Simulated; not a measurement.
# LuIO: the band gap up the ladder of functionals

The task here is to estimate one member of a computed series from the others.

Program: an electronic-structure code. PAW datasets, plane waves. No spin polarisation and no zero-point or thermal motion.

1 further run of the same task is left out (for a known fault of the program).

## Starting point

The cell was relaxed beforehand with r2SCAN+rVV10.

The symmetry is P4/nmm (No. 129, tetragonal); conventional cell a = 3.843 Å, c = 9.152 Å, 22.52 Å³ an atom. Around Lu lie 4 O at 2.20 Å; around I lie 4 Lu at 3.30 Å and 4 O at 3.51 Å; around O lie 4 Lu at 2.20 Å.

Structure file:

```cif
data_structure
_symmetry_space_group_name_H-M 'P 1'
_symmetry_Int_Tables_number 1
_cell_length_a 3.8429
_cell_length_b 3.8429
_cell_length_c 9.1516
_cell_angle_alpha 90.000
_cell_angle_beta 90.000
_cell_angle_gamma 90.000
_cell_volume 135.15
loop_
_atom_site_label
_atom_site_type_symbol
_atom_site_fract_x
_atom_site_fract_y
_atom_site_fract_z
_atom_site_occupancy
Lu1 Lu 0.00000 0.50000 0.38392 1
Lu2 Lu 0.50000 0.00000 0.61608 1
I1 I 0.50000 0.00000 0.17868 1
I2 I 0.00000 0.50000 0.82132 1
O1 O 0.00000 0.00000 0.50000 1
O2 O 0.50000 0.50000 0.50000 1
```

Set-up of the first run:

Input file input.yaml:

```yaml
crystal:
  lattice:
    - [3.8428606259, 0.0, 0.0]
    - [0.0, 3.8428606259, 0.0]
    - [0.0, 0.0, 9.1516096338]
  atoms:
    - { symbol: Lu, position: [0.0, 0.5, 0.3839181679] }
    - { symbol: Lu, position: [0.5, 0.0, 0.6160818321] }
    - { symbol: I, position: [0.5, 0.0, 0.1786775609] }
    - { symbol: I, position: [0.0, 0.5, 0.8213224391] }
    - { symbol: O, position: [0.0, 0.0, 0.5] }
    - { symbol: O, position: [0.5, 0.5, 0.5] }
kpoints:
  mp_grid: { grid: [6, 6, 4] }
  band_path:
    path:
      - [[0.0, 0.0, 0.0], [0.0, 0.5, 0.0], [0.5, 0.5, 0.0], [0.0, 0.0, 0.0], [0.0, 0.0, 0.5], [0.0, 0.5, 0.5], [0.5, 0.5, 0.5], [0.0, 0.0, 0.5]]
      - [[0.0, 0.5, 0.0], [0.0, 0.5, 0.5]]
      - [[0.5, 0.5, 0.0], [0.5, 0.5, 0.5]]
    npoints: 10
hamiltonian:
  xc: pbe
scf:
  occupations: { method: fermi_dirac, width: 0.02 }
  n_extra_bands: 5
output:
  forces: true
  stress: true
  eigenvalues: true
```

Among the steps run: Band structure with PBE; r2SCAN; HSE06; PBE+SOC; PBE0; LDA at the same geometry; DDH-PBE0 at the same geometry; Hartree-Fock.

One of the session's tables, all rows but one given; the rest of the session is left out.

| level | gap (eV) |
| --- | --- |
| PBE | 3.26 |
| r2SCAN | 3.68 |
| HSE06 | 4.20 |
| PBE+SOC | 3.02 |
| PBE0 | 4.91 |
| LDA | 3.08 |
| DDH-PBE0 | ? |
| Hartree-Fock | 10.18 |

Q: Estimate the row for DDH-PBE0 from the others.

**Answer.** gap (eV): 4.58. In the column «gap (eV)» it lies between HSE06 (4.20) and PBE0 (4.91).

Meshes: PBE 6×6×4, r2SCAN 6×6×4, HSE06 4×4×2, PBE+SOC 6×6×4, PBE0 4×4×2, LDA 6×6×4, DDH-PBE0 4×4×2, Hartree-Fock 4×4×2

In words: PBE+SOC gives the least gap, 3.02 eV, and Hartree-Fock the largest, 10.18 eV. Against HSE06, PBE is short by 0.94 eV, at 77 % of it, and r2SCAN 88 %. PBE0 lies 0.70 eV above HSE06, which differs from it by screening the long-range exchange.

Limits of these values: Warnings in the runs' records: stress exchange threshold loose, stress scf threshold loose.
